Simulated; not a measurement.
Infrared modes and screening in Ba₂NCl (R-3m)

Perturbation theory with PBEsol on the PBEsol cell, ground state and force constants on a 6×6×6 mesh. The values are computed, spin-unpolarised, and not measurements.

The symmetry is R-3m (No. 166, trigonal); conventional cell a = 4.049 Å, c = 22.617 Å, 26.76 Å³ an atom. Ba has 3 N at 2.76 Å and 3 Cl at 3.28 Å; N has 6 Ba at 2.76 Å; Cl has 6 Ba at 3.28 Å.

Space group R-3m:H (No. 166). a = 4.049 Å, b = 4.049 Å, c = 22.617 Å, α = 90.00°, β = 90.00°, γ = 120.00°
```
atom  site  symmetry       x       y       z
  Ba    6c        3m  0.0000  0.0000  0.2314
   N    3b       -3m  0.3333  0.6667  0.1667
  Cl    3a       -3m  0.0000  0.0000  0.0000
```

Optical modes without the longitudinal term:

| ω (cm⁻¹) | degeneracy | IR intensity, summed over the level ((D/Å)²/amu) |
| --- | --- | --- |
| 66 | 2 | 0.00 |
| 72 | 2 | 29.74 |
| 140 | 2 | 30.06 |
| 142 | 1 | 5.85 |
| 147 | 1 | 0.00 |
| 359 | 1 | 7.64 |

All optical modes at Γ are real, from 66 to 359 cm⁻¹ without the longitudinal term; this says nothing of other wave vectors. With the long-range field the highest mode reaches 409 cm⁻¹. Of the real levels 4 are infrared active, the strongest at 140 cm⁻¹.

ε∞: 5.52 along x and y, 4.77 along z. With the ions relaxed, ε⁰ is 78 along x and y, 12 along z. Born charges, averaged over directions: Ba +2.54, N -3.43, Cl -1.65 e.

For comparison, on the r2SCAN cell the mean ε∞ is 4.7 with r2SCAN (ground state on 6×6×6; least gap 1.26 eV).

The runs are scalar-relativistic, without spin-orbit coupling.

Time and hardware: 7 timed runs behind this needed 5.6 s to 4 min of wall time each (median 12 s), on 2 threads of Arm Neoverse V2. For example: PBE band structure (4 atoms), 5.6 s; PBE relaxation (4 atoms), 11 s; PBEsol relaxation (4 atoms), 11 s; r2SCAN single point (4 atoms), 12 s; r2SCAN relaxation (4 atoms), 34 s; PBEsol phonon run, 2.6 min. The times give a sense of scale, and aren't a controlled comparison. The hosts were shared, and the program was a development build.
